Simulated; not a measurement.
## Strain response of Ni₃Ge

The calculation used an electronic-structure code, DFT PBE, scalar-relativistic, plane waves, PAW. Settings: 420 eV cutoff, 14×14×14 k-mesh, Gaussian smearing of 0.10 eV, no spin polarisation.

The relaxed crystal:

```xyz
4
Lattice="3.5779 0.0000 0.0000 0.0000 3.5779 0.0000 0.0000 0.0000 3.5779" Properties=species:S:1:pos:R:3 pbc="T T T"
Ni    1.7890    0.0000    1.7890
Ni    0.0000    1.7890    1.7890
Ni    1.7890    1.7890    0.0000
Ge    0.0000    0.0000    0.0000
```

Deformation: biaxial strain in the a-b plane, with the length and tilt of c and the atoms relaxed, all within the symmetry that the strain leaves. Energies are extrapolated to zero smearing.

| strain (%) | ΔE (meV/atom) | a (Å) | b (Å) | c (Å) |
| --- | --- | --- | --- | --- |
| -4.5 | 47.4 | 3.417 | 3.417 | 3.742 |
| -3.0 | 19.5 | 3.471 | 3.471 | 3.689 |
| -1.5 | 4.5 | 3.524 | 3.524 | 3.634 |
| +0.0 | 0.0 | 3.578 | 3.578 | 3.578 |
| +1.5 | 4.0 | 3.632 | 3.632 | 3.520 |
| +3.0 | 14.9 | 3.685 | 3.685 | 3.461 |
| +4.5 | 31.3 | 3.739 | 3.739 | 3.399 |

**Question.** What stiffness (1/V) d²E/dε² at zero strain does a cubic fit over all points give?

**Answer.** A cubic fit gives (1/V) d²E/dε² = 545 GPa at zero strain (twice the biaxial modulus).

**Question.** How does the free axis c answer a small strain?

**Answer.** Between the innermost points its strain is -1.06 times the applied one.

Cost: 7 runs of about 19 core-minutes in all, on AMD EPYC 7R43 (Zen 3) (shared hosts).